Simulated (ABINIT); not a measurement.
# AlP (F-43m) in ABINIT: settings compared, part 2 of 2

ABINIT 10.8.3 (patched build). Earlier steps stand in the parts before.

## (4) Band structure, r2SCAN

run.abi

```
# Datasets: ground state, then fixed potential
ndtset 2

# Pseudopotentials
pp_dirpath "./"
pseudos "P.GGA_PBE-JTH.xml, Al.GGA_PBE-JTH.xml"

# Structure
acell 3*1.0 Angstrom
rprim
     0.0000000000     2.7255000000     2.7255000000
     2.7255000000     0.0000000000     2.7255000000
     2.7255000000     2.7255000000     0.0000000000
ntypat 2
znucl 15 13
natom 2
typat 1 2
xred
     0.7500000000     0.7500000000     0.7500000000
     0.0000000000     0.0000000000     0.0000000000

# Plane-wave basis
ecut 24.0
pawecutdg 46.0

# Exchange and correlation
ixc -497498
usekden 1
pawxcdev 0

# Bands and occupations
occopt 3
tsmear 0.05 eV

# SCF cycle
nstep 100

# Output
iomode 3
prtwf 0
prteig 0
prtebands 0
prtden1 1
prtkden1 1
prtvha1 1
prtvclmb1 1
prtpot1 1

# Dataset 1
kptopt1 1
ngkpt1 8 8 8
nshiftk1 1
shiftk1 0.0 0.0 0.0
nband1 8
tolvrs1 1.0e-7

# Dataset 2: bands along G-X-W-K-G-L-U-W-L-K
iscf2 -2
getden2 1
getkden2 1
nband2 14
nbdbuf2 4
tolwfr2 1.0e-11
kptopt2 -9
ndivsm2 6
prteig2 1
kptbounds2
     0.0000000000     0.0000000000     0.0000000000
     0.5000000000     0.0000000000     0.5000000000
     0.5000000000     0.2500000000     0.7500000000
     0.3750000000     0.3750000000     0.7500000000
     0.0000000000     0.0000000000     0.0000000000
     0.5000000000     0.5000000000     0.5000000000
     0.6250000000     0.2500000000     0.6250000000
     0.5000000000     0.2500000000     0.7500000000
     0.5000000000     0.5000000000     0.5000000000
     0.3750000000     0.3750000000     0.7500000000
```

Potentials or basis: JTH PAW PBE v2.0.

Command:

```
> abinit run.abi > log 2>&1
```

run.abo:

```text
.Version 10.8.3 of ABINIT
 DATASET    1 : space group F-4 3 m (#216); Bravais cF (face-center cubic)
================================================================================
 Values of the parameters that define the memory need for DATASET  1.
     intxc =       0    ionmov =       0      iscf =      17    lmnmax =       8
     lnmax =       4     mgfft =      36  mpssoang =       2    mqgrid =    3001
     natom =       2  nloc_mem =       2    nspden =       1   nspinor =       1
    nsppol =       1      nsym =      24    n1xccc =       1    ntypat =       2
    occopt =       3   xclevel =       2
       mpw =        1543          nfft =       46656          nkpt =          29
 PAW method is used; the additional fine FFT grid is defined by:
   mgfftf=        48    nfftf =    110592
================================================================================
================================================================================

 DATASET    2 : space group F-4 3 m (#216); Bravais cF (face-center cubic)
================================================================================
 Values of the parameters that define the memory need for DATASET  2.
     intxc =       0    ionmov =       0      iscf =      -2    lmnmax =       8
     lnmax =       4     mgfft =      36  mpssoang =       2    mqgrid =    3001
     natom =       2  nloc_mem =       2    nspden =       1   nspinor =       1
    nsppol =       1      nsym =      24    n1xccc =       1    ntypat =       2
    occopt =       3   xclevel =       2
       mpw =        1554          nfft =       46656          nkpt =         103
 PAW method is used; the additional fine FFT grid is defined by:
   mgfftf=        48    nfftf =    110592
================================================================================
================================================================================

--------------------------------------------------------------------------------
------------- Echo of variables that govern the present computation ------------
--------------------------------------------------------------------------------
 -outvars: echo values of preprocessed input variables --------
            acell      1.8897261259E+00  1.8897261259E+00  1.8897261259E+00 Bohr
              amu      3.09737620E+01  2.69815390E+01
             ecut      2.40000000E+01 Hartree
[... 993 lines left out ...]
   0.53760    0.53760    0.60404    0.67723    0.67723    0.67723
 kpt#   2, nband= 14, wtk=  1.00000, kpt=  0.0294  0.0000  0.0294 (reduced coord)
  -0.24976    0.18948    0.19117    0.19117    0.34288    0.37344    0.37682    0.37682
   0.53302    0.53823    0.60647    0.67824    0.67824    0.68010
 kpt#   3, nband= 14, wtk=  1.00000, kpt=  0.0588  0.0000  0.0588 (reduced coord)
  -0.24827    0.18150    0.18775    0.18775    0.35132    0.36920    0.38234    0.38234
   0.52095    0.54014    0.61365    0.68129    0.68129    0.68736
 kpt#   4, nband= 14, wtk=  1.00000, kpt=  0.0882  0.0000  0.0882 (reduced coord)
  -0.24580    0.16989    0.18252    0.18252    0.36252    0.36333    0.39104    0.39104
   0.50507    0.54332    0.62514    0.68633    0.68633    0.69666
 kpt#   5, nband= 14, wtk=  1.00000, kpt=  0.1176  0.0000  0.1176 (reduced coord)
  -0.24237    0.15603    0.17601    0.17601    0.35460    0.37568    0.40238    0.40238
   0.48930    0.54776    0.64027    0.69335    0.69335    0.70668
 kpt#   6, nband= 14, wtk=  1.00000, kpt=  0.1471  0.0000  0.1471 (reduced coord)
  -0.23802    0.14087    0.16874    0.16874    0.34551    0.38508    0.41581    0.41581
[... 278 lines left out ...]
  -0.17273   -0.00307    0.08707    0.14156    0.32191    0.42561    0.45035    0.49189
   0.58708    0.58861    0.70600    0.77061    0.77423    0.86870
 kpt# 100, nband= 14, wtk=  1.00000, kpt=  0.4125  0.4125  0.6750 (reduced coord)
  -0.16908    0.00057    0.07403    0.13673    0.31391    0.43640    0.47052    0.48605
   0.58079    0.58086    0.73327    0.78607    0.78734    0.88320
 kpt# 101, nband= 14, wtk=  1.00000, kpt=  0.4000  0.4000  0.7000 (reduced coord)
  -0.16565    0.00302    0.06472    0.13232    0.30666    0.42955    0.49173    0.49903
   0.57390    0.57498    0.76350    0.79788    0.80027    0.87509
 kpt# 102, nband= 14, wtk=  1.00000, kpt=  0.3875  0.3875  0.7250 (reduced coord)
  -0.16286    0.00346    0.06053    0.12848    0.30053    0.41443    0.51226    0.52071
   0.56792    0.57245    0.78714    0.81084    0.81200    0.86381
 kpt# 103, nband= 14, wtk=  1.00000, kpt=  0.3750  0.3750  0.7500 (reduced coord)
  -0.16122    0.00221    0.06167    0.12536    0.29569    0.39800    0.52789    0.53930
   0.56799    0.57726    0.78711    0.81350    0.83241    0.84113

== END DATASET(S) ==============================================================
================================================================================

 -outvars: echo values of variables after computation  --------
            acell      1.8897261259E+00  1.8897261259E+00  1.8897261259E+00 Bohr
           etotal1    -5.0927929428E+00
            fcart1    -5.2279819783E-29  7.8419729674E-29 -5.2279819783E-29
                       5.2279819783E-29 -7.8419729674E-29  5.2279819783E-29
            rprim      0.0000000000E+00  2.7255000000E+00  2.7255000000E+00
                       2.7255000000E+00  0.0000000000E+00  2.7255000000E+00
                       2.7255000000E+00  2.7255000000E+00  0.0000000000E+00
           strten1    -3.6608336037E-05 -3.6608336037E-05 -3.6608336037E-05
                       0.0000000000E+00  0.0000000000E+00  0.0000000000E+00
           xangst      4.0882500000E+00  4.0882500000E+00  4.0882500000E+00
                       0.0000000000E+00  0.0000000000E+00  0.0000000000E+00
             xred      7.5000000000E-01  7.5000000000E-01  7.5000000000E-01
                       0.0000000000E+00  0.0000000000E+00  0.0000000000E+00
 Calculation completed.
```

What came out:

| Item | Value |
| --- | --- |
| Free energy | -138.5820 eV |
| Pressure | 1.1 GPa |
| Band gap on the k mesh | 1.92 eV, indirect (least direct gap 4.01 eV) |
| Band gap along the path | 1.92 eV, indirect (least direct gap 4.01 eV) |
| Valence electrons inside the program's atomic spheres | P 1.59; Al 0.76 |

Levels at the corners of the path, in eV from the valence-band top:
```tsv
point	band 1	band 2	band 3	band 4	band 5	band 6	band 7	band 8
Γ	-12.04	0.00	0.00	0.00	4.01	4.97	4.97	4.97
X	-9.59	-5.48	-2.21	-2.21	1.92	2.85	12.04	12.04
W	-9.54	-5.06	-3.31	-2.92	4.74	6.52	6.63	6.98
K	-9.62	-5.17	-3.56	-1.82	2.81	5.60	9.13	9.44
Γ	-12.04	0.00	0.00	0.00	4.01	4.97	4.97	4.97
L	-10.28	-5.72	-0.81	-0.81	3.33	5.24	5.24	8.98
U	-9.62	-5.17	-3.56	-1.82	2.81	5.60	9.13	9.44
W	-9.54	-5.06	-3.31	-2.92	4.74	6.52	6.63	6.98
L	-10.28	-5.72	-0.81	-0.81	3.33	5.24	5.24	8.98
K	-9.62	-5.17	-3.56	-1.82	2.81	5.60	9.13	9.44
```

Caveat: totals of a meta-GGA on PAW files have another zero than those of a GGA; the PAW data sets were made with another functional, which shifts forces and pressure a little.

## (5) Overview

| level | potentials or basis | cutoff (eV) | fine-grid cutoff | gap on the mesh (eV) | pressure (GPa) |
| --- | --- | --- | --- | --- | --- |
| LDA | JTH PAW LDA v2.0 | 544 | 1088.46 eV | 1.44 | -0.9 |
| PBEsol | JTH PAW PBE v2.0 | 544 | 1088.46 eV | 1.42 | 1.2 |
| r2SCAN | JTH PAW PBE v2.0 | 653 | 1251.72 eV | 1.92 | 1.1 |

Alike in all rows: task band structure; no spin polarisation; cell as given; k mesh 8 × 8 × 8; smearing fermi-dirac 0.05 eV.

Caveats: the PAW data sets were made with another functional, which shifts forces and pressure a little (some runs); totals of a meta-GGA on PAW files have another zero than those of a GGA (some runs).

Absolute energies hang on the potentials; compare differences alone.

## (6) Comparison with measurements

Step 2. A measured gap of AlP is 2.505 eV (indirect; 4.2 K; a printed reference work, data compilation); the calculated 1.44 eV misses it by -1.07 eV. The value is that of LDA, without temperature or zero-point motion. Semilocal functionals fall short of measured gaps as a rule.

Step 3. Against the measured gap of AlP, 2.505 eV (indirect; 4.2 K; a printed reference work, data compilation), the calculated 1.42 eV is off by -1.08 eV. The value is that of PBEsol, without temperature or zero-point motion. Semilocal functionals fall short of measured gaps as a rule.

Step 4. A measured gap of AlP is 2.505 eV (indirect; 4.2 K; a printed reference work, data compilation); the calculated 1.92 eV misses it by -0.59 eV. The value is that of r2SCAN, without temperature or zero-point motion.
